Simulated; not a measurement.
Input of a run:

input.yaml

```yaml
crystal:
  lattice:
    - [0.0, 2.0355, 2.0355]
    - [2.0355, 0.0, 2.0355]
    - [2.0355, 2.0355, 0.0]
  atoms:
    - { symbol: V, position: [0.5, 0.5, 0.5], spin: 0.38 }
    - { symbol: O, position: [0.0, 0.0, 0.0] }
hamiltonian:
  xc: pbesol
  pseudopotentials: { kind: paw }
  hubbard: { sites: [{ species: V, l: d, u_eff: 8.0 }] }
magnetization:
  spin_polarized: true
kpoints:
  mp_grid: { grid: [11, 11, 11] }
  band_path:
    path:
      - [[0.0, 0.0, 0.0], [0.5, 0.0, 0.5], [0.5, 0.25, 0.75], [0.375, 0.375, 0.75], [0.0, 0.0, 0.0], [0.5, 0.5, 0.5], [0.625, 0.25, 0.625], [0.5, 0.25, 0.75], [0.5, 0.5, 0.5], [0.375, 0.375, 0.75]]
      - [[0.625, 0.25, 0.625], [0.5, 0.0, 0.5]]
    npoints: 14
scf:
  occupations: { method: tetrahedron }
  n_extra_bands: 6
output:
  forces: true
  stress: true
  fatbands: false
  write_density: true
  write_potential: true
  elf: true
  volumetric_format: npy
```

Potentials or basis: built-in PAW.

Command:

```console
$ dft run input.yaml --threads 1 --pin off --max-ram 2560MiB --backend cpu --events-out ev --progress --plain --runs-dir out
```

Task: Predict the absolute moment.

Result: 3.00 μB per cell.

Task: Predict the site moments.

Result: V +2.20; O +0.07 μB.

Levels at the corners of the path, in eV from the valence-band top:
Spin up:
```csv
point,band 8,band 9,band 10,band 11,band 12,band 13,band 14,band 15
Γ,-3.98,-2.68,-2.68,-2.68,3.88,4.64,4.64,15.10
X,-3.76,-3.76,-0.97,-0.97,5.77,6.35,11.74,11.76
W,-5.10,-1.48,-1.48,-0.96,6.19,7.20,12.82,12.82
K,-4.28,-2.61,-1.37,-0.48,6.51,7.08,12.02,12.81
Γ,-3.98,-2.68,-2.68,-2.68,3.88,4.64,4.64,15.10
L,-5.44,-1.11,-1.11,0.00,6.49,8.35,8.35,13.84
U,-4.28,-2.61,-1.37,-0.48,6.51,7.08,12.02,12.81
W,-5.10,-1.48,-1.48,-0.96,6.19,7.20,12.82,12.82
L,-5.44,-1.11,-1.11,0.00,6.49,8.35,8.35,13.84
K,-4.28,-2.61,-1.37,-0.48,6.51,7.08,12.02,12.81
U,-4.28,-2.61,-1.37,-0.48,6.51,7.08,12.02,12.81
X,-3.76,-3.76,-0.97,-0.97,5.77,6.35,11.74,11.76
```
Spin down:
| point | band 6 | band 7 | band 8 | band 9 | band 10 | band 11 |
| --- | --- | --- | --- | --- | --- | --- |
| Γ | -2.51 | -2.51 | -2.51 | 5.32 | 6.33 | 6.33 |
| X | -5.61 | -3.46 | -3.46 | 3.38 | 7.48 | 8.03 |
| W | -4.76 | -4.76 | -4.69 | 6.86 | 6.86 | 7.88 |
| K | -5.16 | -4.97 | -3.92 | 5.33 | 8.20 | 8.71 |
| Γ | -2.51 | -2.51 | -2.51 | 5.32 | 6.33 | 6.33 |
| L | -6.88 | -4.30 | -4.30 | 7.99 | 8.02 | 8.85 |
| U | -5.16 | -4.97 | -3.92 | 5.33 | 8.20 | 8.71 |
| W | -4.76 | -4.76 | -4.69 | 6.86 | 6.86 | 7.88 |
| L | -6.88 | -4.30 | -4.30 | 7.99 | 8.02 | 8.85 |
| K | -5.16 | -4.97 | -3.92 | 5.33 | 8.20 | 8.71 |
| U | -5.16 | -4.97 | -3.92 | 5.33 | 8.20 | 8.71 |
| X | -5.61 | -3.46 | -3.46 | 3.38 | 7.48 | 8.03 |

Caveat: the magnetic or orbital state may not be the lowest; the k mesh misses the band edges, so the gap on the mesh is wider than the one along the path; with tetrahedron occupations forces and stress needn't match the slope of the energy. The state reached can hang on the start; a lower one may exist.

Cost: the PBEsol+U band structure behind this (2 atoms in its input) took 6.1 s (wall time) on one thread of Arm Neoverse V2. The host was shared with other jobs. The program was a development build.
